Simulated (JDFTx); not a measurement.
A run of JDFTx 1.7.0 (patched build) is set up as follows.

File GaP.in:

```
lattice Hexagonal 7.2597965397 11.9675084254
coords-type Lattice
ion Ga     0.3333333333     0.6666666667     0.0000544900 1
ion Ga     0.6666666667     0.3333333333     0.5000544900 1
ion P      0.3333333333     0.6666666667     0.3739455100 1
ion P      0.6666666667     0.3333333333     0.8739455100 1

ion-species pseudo/Ga.upf
ion-species pseudo/P.upf
elec-cutoff 40 320
elec-ex-corr gga-x-b88 gga-c-lyp
kpoint-folding 8 8 4
elec-smearing Fermi 0.0018374661
elec-n-bands 25
electronic-SCF nIterations 100 energyDiffThreshold 1e-09
electronic-minimize nIterations 30 energyDiffThreshold 1e-7
converge-empty-states yes
forces-output-coords Cartesian

dump-name run.$VAR
dump End Ecomponents EigStats BandEigs Kpoints Forces Stress ElecDensity Dtot KEdensity
```

Potentials or basis: PseudoDojo-SR-PBE-0.5-standard.

The run is started by

```bash
$ jdftx -c 1 -i GaP.in -o GaP.out
```

Q: Predict the Loewdin charges.

A: Ga +0.12; P -0.07 e.

Q: Predict the pressure.

A: 6.1 GPa.

Stress tensor (GPa, compression positive):
```
6.03 0.00 0.00
0.00 6.03 0.00
0.00 0.00 6.33
```

Caveat: the potentials were made for another functional, which shifts forces and pressure. A k mesh can miss the band edges.

Timing: the BLYP single point behind this (4 atoms in its input) took 4.8 min of wall time on one thread of Arm Neoverse V2. The host was shared with other jobs, which can slow a run.
